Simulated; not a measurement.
Crystal: Ag2S.

```
Ag S
1.0
     0.00000    3.12399    3.12399
     3.12399    0.00000    3.12399
     3.12399    3.12399    0.00000
Ag S
2 1
Direct
  0.25000 0.25000 0.25000
  0.75000 0.75000 0.75000
  0.00000 0.00000 0.00000
```

The cell is a database's computed one.

* Program: an electronic-structure code
* Task: relaxation of cell and atoms
* Functional: PBEsol
* Dispersion: D4
* Potentials or basis: built-in PAW
* Cutoff: 420 eV (not typed: the program's choice for these potentials)
* k mesh: 7 × 7 × 7
* Occupations: fermi-dirac, width 0.05 eV
* Spin: no spin polarisation

At the start: volume 20.33 Å³/atom.

Where does the relaxation end?

It ends after 5 steps and the volume is 18.33 Å³/atom (-9.8 %); space group Fm-3m (No. 225, to 0.05 Å).

The path:
| step | energy change (eV) | largest force (eV/Å) | volume (Å³) |
| --- | --- | --- | --- |
| 1 | 0.0000 | 0.0000 | 60.98 |
| 2 | -0.1304 | 0.0000 | 53.15 |
| 3 | -0.1475 | 0.0000 | 55.43 |
| 4 | -0.1486 | 0.0000 | 55.00 |
| 5 | -0.1471 | 0.0000 | 55.00 |

Final structure:
```xyz
3
Lattice="0.0000 3.0185 3.0185 3.0185 0.0000 3.0185 3.0185 3.0185 0.0000" Properties=species:S:1:pos:R:3 pbc="T T T"
Ag    1.5092    1.5092    1.5092
Ag    4.5277    4.5277    4.5277
S     0.0000    0.0000    0.0000
```

Caveat: the plane-wave basis is chosen anew once the cell has moved, so the energies of steps on either side of that aren't comparable; the PAW data sets come from PBE, with cores solved anew for the run's functional, which leaves a small shift of forces and pressure.

The PBEsol+D4 cell relaxation behind this (3 atoms in its input) took 2.4 s of wall time on 2 threads of AMD EPYC 9R14 (Zen 4), with a peak memory of 0.39 GiB. The command was `dft run input.yaml --threads 2 --pin off --max-ram 5632MiB --backend cpu --events-out ev --progress --plain --runs-dir out`. The host was shared with other jobs. The program was a development build.
